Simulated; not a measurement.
## CaMgC2O6, a database entry at a rescaled volume

```xyz
10
Lattice="4.7601 0.0000 0.0000 -2.3800 4.1224 0.0000 -2.3800 1.3741 5.2821" Properties=species:S:1:pos:R:3 pbc="T T T"
Ca    0.0000    0.0000    0.0000
Mg    0.0000    2.7482    2.6410
C    -2.3800    4.1224    3.8489
C     2.3800    1.3741    1.4332
O    -1.1153    3.9764    3.8654
O    -0.5060    1.1683    3.8654
O     1.6213    3.1000    3.8654
O     1.1153    1.5201    1.4167
O     0.5060    4.3282    1.4167
O    -1.6213    2.3965    1.4167
```

Single point with PBE, no spin polarisation. Cutoff 420 eV, PAW datasets, 6×6×6 Γ-centred k mesh, fermi-dirac filling (width 0.1 eV).

Problem. What is the formation energy?

Solution. -2.14 eV an atom against the elements' usual phases (free molecules for gases, crystals otherwise, with no correction for O₂ or N₂), so it is bound against them; other compounds may still compete. Relaxing would lower it.

Problem. What is the character of the valence top and the conduction bottom?

Solution. Within 0.7 eV of the edges, the states project mainly on O p (97 %) below the gap and on C p (47 %) and O p (33 %) above it.

Problem. Is there a gap, and of what kind?

Solution. The gap is 5.25 eV, indirect (the least direct gap found is 5.66 eV).

Problem. Is the cell too large or too small?

Solution. The pressure is 10.0 GPa (compression positive), so with the atoms held at these fractions the cell would first expand; the forces are large, so a full relaxation may end otherwise. The principal stresses 4.6, 12.8, 12.8 GPa differ, so its shape would change too.

Problem. Which element gives electrons and which takes them?

Solution. Bader charges in e: Ca +1.63, Mg +1.76, C +2.29, O -1.33. In the mean C gives up most and O takes most.

Origin: a database entry at a rescaled volume. Caveats: atoms or cell far from equilibrium.

Time and hardware: the run behind this (10 atoms in its input) needed 83 s of wall time on one thread (processor not recorded). The program was a development build.
